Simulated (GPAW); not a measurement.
The system is ZnS (Wurtzite-2H).

```
CELL_PARAMETERS angstrom
3.81100 0.00000 0.00000
-1.90550 3.30042 0.00000
0.00000 0.00000 6.23400
ATOMIC_POSITIONS crystal
Zn 0.66667 0.33333 0.50000
Zn 0.33333 0.66667 0.00000
S 0.66667 0.33333 0.88500
S 0.33333 0.66667 0.38500
```

| Item | Value |
| --- | --- |
| Program | GPAW 26.7.0 |
| Task | relaxation of cell and atoms |
| Functional | PBEsol |
| Dispersion | D4 |
| Potentials or basis | PAW data sets generated in the run's folder for this functional |
| Cutoff | 600 eV |
| Basis | pw |
| k mesh | 6 × 6 × 3 |
| Occupations | fermi-dirac, width 0.05 eV |
| Spin | no spin polarisation |

At the start: pressure -2.7 GPa; volume 19.60 Å³/atom.

**Question.** Where does the relaxation end?

**Answer.** Over 11 steps the energy falls by 11.6 meV/atom and the volume is 18.88 Å³/atom (-3.7 %); space group P6_3mc (No. 186, to 0.05 Å).

The path:
```csv
step,energy change (eV),largest force (eV/Å),pressure (GPa),volume (Å³)
1,0.0000,0.3113,-2.68,78.41
2,-0.0100,0.2728,-2.47,78.14
3,-0.0397,0.1786,-0.27,75.82
4,-0.0433,0.0288,-0.79,76.29
5,-0.0440,0.0309,-0.65,76.15
6,-0.0457,0.0003,0.08,75.46
7,-0.0458,0.0103,0.09,75.45
8,-0.0459,0.0204,0.07,75.47
9,-0.0460,0.0260,0.05,75.49
10,-0.0461,0.0228,0.01,75.52
11,-0.0462,0.0104,-0.01,75.53
```

Final structure:
```cif
data_structure
_symmetry_space_group_name_H-M 'P 1'
_symmetry_Int_Tables_number 1
_cell_length_a 3.7589
_cell_length_b 3.7589
_cell_length_c 6.1725
_cell_angle_alpha 90.000
_cell_angle_beta 90.000
_cell_angle_gamma 120.000
_cell_volume 75.53
loop_
_atom_site_label
_atom_site_type_symbol
_atom_site_fract_x
_atom_site_fract_y
_atom_site_fract_z
_atom_site_occupancy
Zn1 Zn 0.66667 0.33333 0.50539 1
Zn2 Zn 0.33333 0.66667 0.00539 1
S1 S 0.66667 0.33333 0.87961 1
S2 S 0.33333 0.66667 0.37962 1
```

Caveat: the real-space grid changes only in steps as the cell moves.

The PBEsol+D4 cell relaxation behind this (4 atoms in its input) took 18 min (wall time) on one thread of Intel Xeon at 2.5 GHz (Skylake/Cascade Lake). The host was shared with other jobs, which can slow a run.
